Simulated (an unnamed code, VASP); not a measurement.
HfS2 in VASP and in the unnamed code

```
CELL_PARAMETERS angstrom
3.63966 0.00000 0.00000
-1.81983 3.15204 0.00000
0.00000 0.00000 6.05556
ATOMIC_POSITIONS crystal
Hf 0.00000 0.00000 0.00000
S 0.33333 0.66667 0.23605
S 0.66667 0.33333 0.76395
```

The cell is a database's computed one.

Alike in both runs: task single point; functional PBE; k mesh 8 × 8 × 5; occupations gaussian, width 0.028 eV; no spin polarisation.

|  | VASP | unnamed code |
| --- | --- | --- |
| version | VASP 6.6.1 | unnamed code |
| potentials or method | VASP PAW PBE potentials, release 64 (Hf_pv, S) | unnamed-code PAW |
| plane-wave cutoff (eV) | 520 | 420 |
| valence electrons in the cell | 22 | 38 |

The unnamed code gave:

* gap on the k mesh at the Fermi level (eV): 1.20
* least direct gap on the mesh (eV): 1.92
* pressure (GPa): 1.9
* largest component of the traceless stress (GPa): 0.56
* rms of the force components (eV/Å): 0.102

**Question.** Estimate VASP's values.

**Answer.** gap on the k mesh at the Fermi level (eV): 1.22; least direct gap on the mesh (eV): 1.93; pressure (GPa): 1.3; largest component of the traceless stress (GPa): 0.65; rms of the force components (eV/Å): 0.070.

Atom by atom the forces differ by 0.031 eV/Å (rms over components). The two sets of potentials don't hold the same shells in valence.

Caveats: spin-orbit coupling is left out, which moves the levels of the heavy elements; this functional lacks dispersion, which binds the layers, so the pressure and a relaxed spacing across them are unreliable; an odd mesh through Γ misses points on the zone boundary, where band edges often lie (VASP); odd divisions of the mesh miss points on the zone boundary, where band edges often lie, so the gap on the mesh can be too wide (unnamed code). A hybrid or GW would open this gap; PBE tends to underestimate it.

Cost of the runs:

|  | VASP | unnamed code |
| --- | --- | --- |
| wall time | not given | 2.4 s |
| run on | 1 core | 2 threads |
| processor | Intel Xeon 6975P-C (Granite Rapids) | Intel Xeon at 2.7 GHz |
| launch command | `mpirun -np 1 vasp_std > vasp.out` | `dft run input.yaml --threads 2 --pin off --max-ram 5632MiB --backend cpu --events-out ev --progress --plain --runs-dir out` |

Each run was timed once on a shared host, so it is rough. A run may also have computed things that aren't shown. The unnamed code was a development build. These times show the scale of the cost.
